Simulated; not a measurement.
Runs of the program on EuFe2As2. The structure is tetragonal, space group I4/mmm (No. 139). The conventional cell has a = 3.906 Å, b = 3.906 Å, c = 12.125 Å, α = 90.00°, β = 90.00°, γ = 90.00°. Eu (site symmetry 4/mmm) is surrounded by 8 As at 3.23 Å and 8 Fe at 3.61 Å. Around As (site symmetry 4mm) lie 4 Fe at 2.38 Å. Fe (site symmetry -4m2) has 4 As at 2.38 Å as nearest neighbours.

```tsv
task	level	cell	smearing	points for each segment of the path	gap on the mesh (eV)	pressure (GPa)	moment (μB)	relaxed volume (Å³/atom)	largest force (eV/Å)
single point	PBE	as given	gaussian 0.011 eV	-	none	-5.9	(c)	-	(b)
relaxation of cell and atoms	BLYP+D3(BJ)	relaxed	fermi-dirac 0.05 eV	-	-	0.0	6.83	16.36	-
band structure	PBE	as given	fermi-dirac 0.05 eV	14	none	-6.0	(a)	-	0.67
relaxation of cell and atoms	PBE	relaxed	fermi-dirac 0.05 eV	-	-	0.0	6.83	17.01	-
```

Alike in all rows: potentials or basis built-in PAW; spin collinear, ferromagnetic start; k mesh 10 × 10 × 10; cutoff (eV) 420.

Estimate the missing entries.

(a) 8.44; (b) 0.63; (c) 8.51.

Caveats: spin-orbit coupling is left out, which moves the levels of the heavy elements; without U or exact exchange the f levels are misplaced, which can close gaps and shift moments and volumes; only a ferromagnetic start was run, and an antiferromagnetic order may lie lower in energy; the plane-wave basis is chosen anew once the cell has moved, so the energies of steps on either side of that aren't comparable (some runs); the volume moved by -12 % from the deposited cell, more than functionals usually miss (some runs); the PAW data sets come from PBE, with cores solved anew for the run's functional, which leaves a small shift of forces and pressure (some runs).

A k mesh can miss the band edges, and the runs leave out spin-orbit coupling on As, Eu.

A gap of «none» marks a metal or a gap under the smearing width.

Wall-clock times with 5 atoms in the input: PBE single point, 2.9 min; PBE band structure, 3.1 min; PBE cell relaxation, 6.6 min; BLYP+D3(BJ) cell relaxation, 7.9 min. They ran on 2 threads of Intel Xeon Platinum 8175M (Skylake/Cascade Lake) or Intel Xeon Platinum 8259CL (Skylake/Cascade Lake). Launch command: `dft run input.yaml --threads 2 --pin off --max-ram 5632MiB --backend cpu --events-out ev --progress --plain --runs-dir out`. This isn't a like-for-like benchmark. The hosts were shared with other jobs. The program was a development build.
